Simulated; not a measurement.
All numbers below come from DFT PBE, scalar-relativistic, plane waves, PAW.

Plane waves to 420 eV, a k mesh through Γ of 12×12×10 on the computed 2-atom cell and Gaussian smearing (0.10 eV); no spin polarisation.

Structure with the computed forces (eV/Å) in the last three columns:

```xyz
2
Lattice="3.0660 -0.1212 0.0000 -0.1212 3.1432 0.0000 0.0000 0.0000 3.9791" Properties=species:S:1:pos:R:3:forces:R:3 pbc="T T T" pressure_GPa=-4.69
Hg    0.0000    0.0000    0.0647    0.0000    0.0000   -0.5160
Pd    1.4724    1.5110    1.9249    0.0000    0.0000    0.5160
```

Stress tensor (GPa, compression positive):

```
-3.44  1.58  0.00
 1.58 -5.13  0.00
 0.00  0.00 -5.50
```

Spin–orbit coupling is left out, which can shift energies with elements as heavy as these.

Timing: the PBE single point behind this (2 atoms in its input) took 45 s on one thread (processor not recorded). The program was a development build.
